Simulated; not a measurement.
LiVS$_{2}$, several self-consistent solutions

```
CELL_PARAMETERS angstrom
3.38030 0.00000 0.00000
-3.38030 5.85485 0.00000
0.00000 0.00000 6.13810
ATOMIC_POSITIONS crystal
Li 0.00000 0.00000 0.50000
V 0.00000 0.00000 0.00000
S 0.33333 0.33333 0.23500
S 0.66667 0.16667 0.76500
Li 0.00000 0.50000 0.50000
V 0.00000 0.50000 0.00000
S 0.33333 0.83333 0.23500
S 0.66667 0.66667 0.76500
```

Method: PBE, PAW datasets, plane waves to 420 eV, 8×4×4 Γ-centred mesh, fermi-dirac occupations of width 0.050 eV. The atoms are fixed and numbered as listed; spin is collinear, without spin-orbit coupling.

The cycle has several fixed points for this cell. Moments (μB):

```csv
state,V2,V6,other atoms together,size of the net moment a cell
A,1.48,1.48,0.00,3.60
B,0.00,0.00,0.00,0.00
C,1.37,-1.37,0.00,0.00
```

Site moments are taken in small spheres that don't touch (radius about 0.4 of the atom's shortest bond), so those of the magnetic atoms read low, and they needn't add up to the net moment. State B was run without spin polarisation.

Q: Which state has the lowest energy at zero smearing, and how far up are the others?

A: State C (antiparallel, compensated) is lowest; A (parallel moments) lies 30 meV above it, B (without moments) lies 37 meV above it, all counted an atom of the cell.

Q: How much does the cell gain by forming moments?

A: 37 meV an atom of the cell, or 146 meV for each V atom, against state B, which has none. In a metal like this the level decides whether moments form at all, so this is no ordering energy.

The cell is that of a Crystallography Open Database entry, unchanged but doubled along one cell vector so that moments can oppose.

Caveats: only orders that fit this cell and collinear spins were tried, so the true order may need a larger cell or canted moments; atoms and cell are not relaxed, and each state would relax in its own way; semilocal functionals without U often misplace the states of 3d oxides, halides and chalcogenides; a gapless lowest state in a 3d oxide, halide or chalcogenide is often a failure of the level, in order as well as gap; the k mesh is coarse, so differences of a few meV are uncertain where a state is a metal; one start a pattern, so a lower state of the same pattern may exist; the nearest magnetic atoms form triangles, which frustrates antiparallel coupling, so the true order may be non-collinear or need another cell.
